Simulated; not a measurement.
**CuCl: deformation potentials from a series**

```yaml
crystal:
  lattice:
    - [3.91000, 0.00000, 0.00000]
    - [-1.95500, 3.38616, 0.00000]
    - [0.00000, 0.00000, 6.42000]
  atoms:
    - { symbol: Cu, position: [0.33333, 0.66667, 0.00000] }
    - { symbol: Cu, position: [0.66667, 0.33333, 0.50000] }
    - { symbol: Cl, position: [0.33333, 0.66667, 0.38500] }
    - { symbol: Cl, position: [0.66667, 0.33333, 0.88500] }
```

Atoms are numbered in the order listed.

The geometry is COD entry 9008865, unchecked; take it as a test cell.

Method: DFT, PBEsol, all-electron LAPW, scalar-relativistic.

The runs use a Γ-centred 12×12×7 k mesh, Fermi–Dirac smearing of 0.03 eV, basis error target 1 meV/atom, no spin polarisation.

The cell is scaled evenly. Fractional coordinates are held (clamped ions).

Only quantities that a quadratic follows smoothly over the whole series are listed; rougher ones are left out.

```tsv
ln(V/Vcell)	direct gap at Γ (eV)	smallest gap on mesh and path (eV)
-0.0619	0.435	0.435
-0.0408	0.401	0.401
-0.0202	0.369	0.369
-0.0101	0.354	0.354
0.0000	0.339	0.339
0.0100	0.325	0.325
0.0392	0.288	0.288
0.0583	0.265	0.265
```

Problem. Fit the series and give the slopes at zero strain.

Solution. Least-squares fits y = p0 + p1 x + p2 x² to the rows give direct gap at Γ (eV): p1 = -1.41, p2 = 2.3; smallest gap on mesh and path (eV): p1 = -1.41, p2 = 2.3. So dEg/dln V = -1.4 eV for the direct gap at Γ, the fundamental gap of this crystal. Semilocal gaps are too small, but their slopes carry over better.

Problem. One run, at ln(V/Vcell) = 0.0198, is withheld. Predict its row.

Solution. The fits give 0.312, 0.312; the run gave 0.312, 0.312.

Time and hardware: 9 timed runs behind this (inputs of 4 atoms) needed 2 to 2.5 min of wall time each (median 2.1 min), on one thread of Arm Neoverse V2. Launch command: `dft run input.yaml --threads 1 --pin off --max-ram 6144MiB --backend cpu --events-out ev --progress --plain --runs-dir out`. The hosts were shared, and the program was a development build.
